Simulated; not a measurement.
Debugging an equation of state with a fit of MoP, space group P-6m2 (unnamed code's Python interface).

`eos.py`
```python
'''Bulk modulus of MoP from an E(V) curve.'''

import warnings

import dft
from ase.eos import EquationOfState
from ase.units import GPa
import numpy as np

VECTORS = np.array([
    [3.223, 0.0, 0.0],
    [-1.6115, 2.7912, 0.0],
    [0.0, 0.0, 3.191],
])
SITES = [
    ('Mo', (0.0, 0.0, 0.0)),
    ('P', (1 / 3, 2 / 3, 0.5)),
]


def make_crystal(cell):
    crystal = dft.Crystal(lattice=dft.Lattice.of(cell))
    for symbol, position in SITES:
        crystal = crystal.atom(symbol, position)
    return crystal

warnings.simplefilter('ignore', dft.DeckWarning)

# scale the volume, keep shape and fractions
volumes, energies = [], []
for scale in np.linspace(0.9, 1.1, 9):
    cell = VECTORS * scale ** (1 / 3)
    calc = (
        make_crystal(cell).calculation()
        .functional('pbe')
        .basis(420)
        .occupations('Marzari-Vanderbilt', width=0.1)
        .hubbard('Cu', 'd', u_eff=4.0)
        .kpoints(8, 8, 7)
    )
    r = calc.run(threads=1, pin='off').report
    volumes.append(abs(np.linalg.det(cell)) / len(SITES))
    energies.append(r['free_energy_ev'] / len(SITES))
    print(f'V = {volumes[-1]:8.4f} A^3/atom  F = {energies[-1]:.5f} eV/atom')

eos = EquationOfState(volumes, energies, eos='vinet')
v0, e0, bulk = eos.fit()
print(f'V0 = {v0:.4f} A^3/atom, E0 = {e0:.5f} eV/atom, B = {bulk / GPa:.1f} GPa')
eos.plot('eos.png')
```

```console
$ python eos.py
Traceback (most recent call last):
  File "eos.py", line 38, in <module>
    .hubbard('Cu', 'd', u_eff=4.0)
     ~~~~~~~^^^^^^^^^^^^^^^^^^^^^^
  ...
dft.errors.InputError: .hubbard: no 'Cu' in the crystal as it stands (species: Mo, P)  [hamiltonian.hubbard[].species]
```
(Library frames cut from the traceback.)

What is wrong, and how is it mended?

The fault: a Hubbard U is put on an element that the cell lacks. The change:

`eos.py`
```python
'''Bulk modulus of MoP from an E(V) curve.'''

import warnings

import dft
from ase.eos import EquationOfState
from ase.units import GPa
import numpy as np

VECTORS = np.array([
    [3.223, 0.0, 0.0],
    [-1.6115, 2.7912, 0.0],
    [0.0, 0.0, 3.191],
])
SITES = [
    ('Mo', (0.0, 0.0, 0.0)),
    ('P', (1 / 3, 2 / 3, 0.5)),
]


def make_crystal(cell):
    crystal = dft.Crystal(lattice=dft.Lattice.of(cell))
    for symbol, position in SITES:
        crystal = crystal.atom(symbol, position)
    return crystal

warnings.simplefilter('ignore', dft.DeckWarning)

# scale the volume, keep shape and fractions
volumes, energies = [], []
for scale in np.linspace(0.9, 1.1, 9):
    cell = VECTORS * scale ** (1 / 3)
    calc = (
        make_crystal(cell).calculation()
        .functional('pbe')
        .basis(420)
        .occupations('Marzari-Vanderbilt', width=0.1)
        .kpoints(8, 8, 7)
    )
    r = calc.run(threads=1, pin='off').report
    volumes.append(abs(np.linalg.det(cell)) / len(SITES))
    energies.append(r['free_energy_ev'] / len(SITES))
    print(f'V = {volumes[-1]:8.4f} A^3/atom  F = {energies[-1]:.5f} eV/atom')

eos = EquationOfState(volumes, energies, eos='vinet')
v0, e0, bulk = eos.fit()
print(f'V0 = {v0:.4f} A^3/atom, E0 = {e0:.5f} eV/atom, B = {bulk / GPa:.1f} GPa')
eos.plot('eos.png')
```

The mended script runs so:

```console
$ python eos.py
V =  12.9179 A^3/atom  F = -2856.38523 eV/atom
V =  13.2767 A^3/atom  F = -2856.45014 eV/atom
V =  13.6355 A^3/atom  F = -2856.49530 eV/atom
V =  13.9943 A^3/atom  F = -2856.52321 eV/atom
V =  14.3532 A^3/atom  F = -2856.53602 eV/atom
V =  14.7120 A^3/atom  F = -2856.53565 eV/atom
V =  15.0708 A^3/atom  F = -2856.52373 eV/atom
V =  15.4297 A^3/atom  F = -2856.50175 eV/atom
V =  15.7885 A^3/atom  F = -2856.47098 eV/atom
V0 = 14.5195 A^3/atom, E0 = -2856.53739 eV/atom, B = 223.7 GPa
```

Reading the output:
- Total energies depend on the potentials; only differences at equal settings carry meaning.
- No spin polarisation was allowed.
- Shape and fractional positions are held along the curve, so the bulk modulus is an upper value where they are free to relax.
- For a metal this k-point mesh is coarse: on a finer one energies can move by several to tens of meV an atom and pressures by half a GPa or more, differences at one mesh by less.
- The structure is a deposited one; some such entries were measured under pressure or heat, so a shift against it needn't be the functional's error alone.

(Lines on the test bed's own set-up are left out of the output.)
